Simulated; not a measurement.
## NMR crystallography of AlAs with Ti replacing Al: given against relaxed positions

Start: a supercell of AlAs (zinc blende type, F-43m) built from a COD entry, with all atoms left at the host's positions.

```cif
data_TiAl26As27
_symmetry_space_group_name_H-M 'F-43m'
_symmetry_Int_Tables_number 216
_cell_length_a 16.9824
_cell_length_b 16.9824
_cell_length_c 16.9824
_cell_angle_alpha 90.000
_cell_angle_beta 90.000
_cell_angle_gamma 90.000
loop_
_atom_site_label
_atom_site_type_symbol
_atom_site_symmetry_multiplicity
_atom_site_Wyckoff_symbol
_atom_site_fract_x
_atom_site_fract_y
_atom_site_fract_z
Ti Ti 4 a 0.0000 0.0000 0.0000
Al2 Al 48 h 0.1667 0.0000 0.1667
Al5 Al 16 e 0.3333 0.8333 0.1667
Al9 Al 16 e 0.6667 0.6667 0.3333
Al15 Al 24 f 0.5000 0.6667 0.5000
As28 As 16 e 0.0833 0.9167 0.0833
As29 As 24 g 0.2500 0.9167 0.2500
As33 As 48 h 0.5833 0.7500 0.4167
As41 As 16 e 0.4167 0.5833 0.4167
As54 As 4 c 0.7500 0.2500 0.7500
```

One atom of each set is listed; the run and its k-mesh use a cell of 54 atoms with edges of 12.01, 12.01, 12.01 Å.

All values are calculated (DFT, PBE, plane waves and PAW, scalar-relativistic, 420 eV cutoff, Γ-centred 2×2×2 k-points, Fermi–Dirac smearing 0.01 eV, cell charge +1), not measured.

The largest force at the start is 0.38 eV/Å. Relaxing the ions at fixed cell moves them by 0.035 Å at most (atom 3, Al) and 0.019 Å rms.

```tsv
site	moved (Å)	first shell before	first shell after	V_zz before (10²¹ V/m²)	η before
Ti	0.000	4 As at 2.45 Å	4 As at 2.47 Å	0.00	–
Al2	0.035	4 As at 2.45 Å	4 As at 2.44–2.48 Å	0.69	0.16
Al5	0.011	4 As at 2.45 Å	4 As at 2.44–2.45 Å	-0.10	0.00
Al9	0.005	4 As at 2.45 Å	4 As at 2.45 Å	-0.11	0.00
Al15	0.009	4 As at 2.45 Å	4 As at 2.45 Å	-0.063	0.87
As28	0.017	1 Ti at 2.45 Å, 3 Al at 2.45 Å	1 Ti at 2.47 Å, 3 Al at 2.48 Å	-5.47	0.00
As29	0.009	4 Al at 2.45 Å	4 Al at 2.45 Å	2.52	0.28
As33	0.009	4 Al at 2.45 Å	4 Al at 2.44–2.45 Å	-1.00	0.02
As41	0.002	4 Al at 2.45 Å	4 Al at 2.44–2.45 Å	0.054	0.00
```

Question: What are V_zz and η after the relaxation?

Answer: 

| site | V_zz after | η after | change of V_zz |
| --- | --- | --- | --- |
| Ti | 0.00 | – | 0.00 |
| Al2 | 0.94 | 0.15 | +0.25 |
| Al5 | -0.17 | 0.00 | -0.07 |
| Al9 | -0.12 | 0.00 | -0.01 |
| Al15 | -0.12 | 0.81 | -0.06 |
| As28 | -5.78 | 0.00 | -0.31 |
| As29 | 1.84 | 0.41 | -0.68 |
| As33 | -0.53 | 0.63 | +0.47 |
| As41 | 0.067 | 0.00 | +0.01 |

The largest change of V_zz is on As29, from 2.52 to 1.84. In per cent, |V_zz| changes by +36 on Al, -47 to +6 on As (all sites that start above 0.5). Where |V_zz| stays above 0.1, η moves most on As33, from 0.02 to 0.63. Other sites without a gradient aren't listed.

The defect repeats with the cell of 54 atoms, so it feels its images: sites between two images don't show the values beside a lone defect, and zeros or small values of η there can come from the images' arrangement. A uniform background compensates the cell's charge.
Before: With a gap of 0.7 eV on this mesh, small gradients can still move by 0.1 × 10²¹ V/m² or more as the k-mesh gets denser. The neighbours have not yet relaxed around the defect (largest force 0.38 eV/Å), so a real crystal will differ.
After: The relaxation keeps the site symmetry -43m of the start, so the impurity can't leave its site; a start off the site could end lower. With a gap of 0.9 eV on this mesh, small gradients can still move by 0.1 × 10²¹ V/m² or more as the k-mesh gets denser.

Of two timed runs behind this (inputs of 54 atoms), the shorter took 36 s of wall time and the longer 63 s, on 4 threads of Arm Neoverse V2. Launch command: `dft run input.yaml --threads 4 --pin off --max-ram 8192MiB --backend cpu --events-out ev --progress --plain --runs-dir out`. The machines were shared, and the program was a development build.
